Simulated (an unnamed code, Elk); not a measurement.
# unnamed-code LAPW against Elk on In

```
CELL_PARAMETERS angstrom
-1.62615 1.62615 2.47395
1.62615 -1.62615 2.47395
1.62615 1.62615 -2.47395
ATOMIC_POSITIONS crystal
In 0.00000 0.00000 0.00000
```

The cell is COD entry 9017523, as deposited and not checked against the literature; nothing was relaxed.

No spin–orbit coupling, which matters for the heavy atoms here.

Methods: DFT, PBE, all-electron LAPW, scalar-relativistic (unnamed code); DFT, PBE, all-electron APW+lo, Dirac cores, scalar-relativistic bands (Elk 11.2.3 with local patches).

For LAPW: a Γ-centred 14×14×14 k mesh, Fermi–Dirac smearing of 0.05 eV, basis error target 0.5 meV/atom, no spin polarisation. Elk uses a Γ-centred 12×12×12 k mesh, Fermi–Dirac smearing of 0.0544 eV, R·Kmax = 8 on the mean sphere radius, lmax = 10.

Levels are in eV from the Fermi level of each run, named by the unnamed code's filling and matched by band index.

```json
{"quantity": "third level below zero at S0 (-0.358, 0.358, 0.358)", "unnamed code": "-2.548", "Elk": "-2.497", "difference": "+0.051"}
{"quantity": "highest filled level at S0 (-0.358, 0.358, 0.358)", "unnamed code": "-0.559", "Elk": "-0.507", "difference": "+0.052"}
{"quantity": "lowest empty level at S0 (-0.358, 0.358, 0.358)", "unnamed code": "6.102", "Elk": "6.167", "difference": "+0.065"}
{"quantity": "third level below zero at X (0.000, 0.000, 0.500)", "unnamed code": "-14.270", "Elk": "-14.198", "difference": "+0.072"}
{"quantity": "highest filled level at X (0.000, 0.000, 0.500)", "unnamed code": "-1.694", "Elk": "-1.642", "difference": "+0.052"}
{"quantity": "lowest empty level at X (0.000, 0.000, 0.500)", "unnamed code": "3.483", "Elk": "3.537", "difference": "+0.054"}
{"quantity": "third level below zero at M (0.500, 0.500, -0.500)", "unnamed code": "-14.330", "Elk": "-14.257", "difference": "+0.073"}
{"quantity": "highest filled level at M (0.500, 0.500, -0.500)", "unnamed code": "-2.713", "Elk": "-2.664", "difference": "+0.049"}
{"quantity": "lowest empty level at M (0.500, 0.500, -0.500)", "unnamed code": "4.684", "Elk": "4.746", "difference": "+0.062"}
```

Task: How closely do the listed levels (all under 8 eV) agree, and where least?

Result: On average within 59 meV; the largest difference is 73 meV, for the third level below zero at M (0.500, 0.500, -0.500). Mesh, smearing or basis can differ between the runs, so the differences give a measure of numerical error and don't rank the programs.

Wall-clock: unnamed code, 22 s, on one thread (processor not recorded). The unnamed code was a development build.
